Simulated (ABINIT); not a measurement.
Runs of ABINIT 10.8.3 (patched build) on BeSe. It takes space group F-43m (No. 216, cubic). The conventional cell has a = 5.070 Å, b = 5.070 Å, c = 5.070 Å, α = 90.00°, β = 90.00°, γ = 90.00°. Se (site symmetry -43m) is surrounded by 4 Be at 2.20 Å. Be (site symmetry -43m) is surrounded by 4 Se at 2.20 Å. 

```tsv
task	level	potentials or basis	k mesh	cutoff (eV)	smearing	stop of the response cycle (tolvrs)	acoustic sum rule (asr)	most SCF steps	thinning of the exchange mesh (fockdownsampling)	dielectric constant that sets the share	gap on the mesh (eV)	pressure (GPa)
dielectric tensor	PBE	PseudoDojo NC SR PBE v0.4.1 standard	4 × 4 × 4, with 4 shifts	1088	fixed	1e-09	1	-	-	-	-	5.2
single point	PBE	PseudoDojo NC SR PBE v0.4.1 standard	7 × 7 × 7	1088	fermi-dirac 0.05 eV	-	-	-	-	-	(a)	5.2
single point	PBE0	SG15 NC PBE v1.2	6 × 6 × 6	599	fixed	-	-	60	-	-	4.00	(b)
single point	PBE	SG15 NC PBE v1.2	6 × 6 × 6	599	fixed	-	-	-	-	-	2.51	5.3
single point	PBE-EpsX	SG15 NC PBE v1.2	8 × 8 × 8	599	fixed	-	-	60	2 × 2 × 2	6.10411	3.52	-
```

Alike in all rows: no spin polarisation; cell as given.

Q: Fill in the values left out.

A: (a) 2.67; (b) 4.0.

Caveats: the potentials were made for another functional, which shifts forces and pressure (some runs); the cell is more than 3 GPa from zero pressure, which shifts response properties (some runs); an odd mesh through Γ misses points on the zone boundary, where band edges often lie (some runs).

A k mesh can miss the band edges, and the runs leave out spin-orbit coupling on Se.

The runs don't all hold the same shells in valence.

Run times: 5 timed runs behind this (inputs of 2 atoms) needed 1.4 s to 3.6 min of wall time each (median 93 s), on 4 to 8 MPI ranks of Arm Neoverse V1. For example: PBE single point (2 runs), 1.4 to 7.3 s each on 4 to 8 MPI ranks; PBE0 single point, 3.2 min on 8 MPI ranks; PBE-EpsX single point, 3.6 min on 4 MPI ranks. The times give a sense of scale, and aren't a controlled comparison. The hosts were shared with other jobs, which can slow a run.
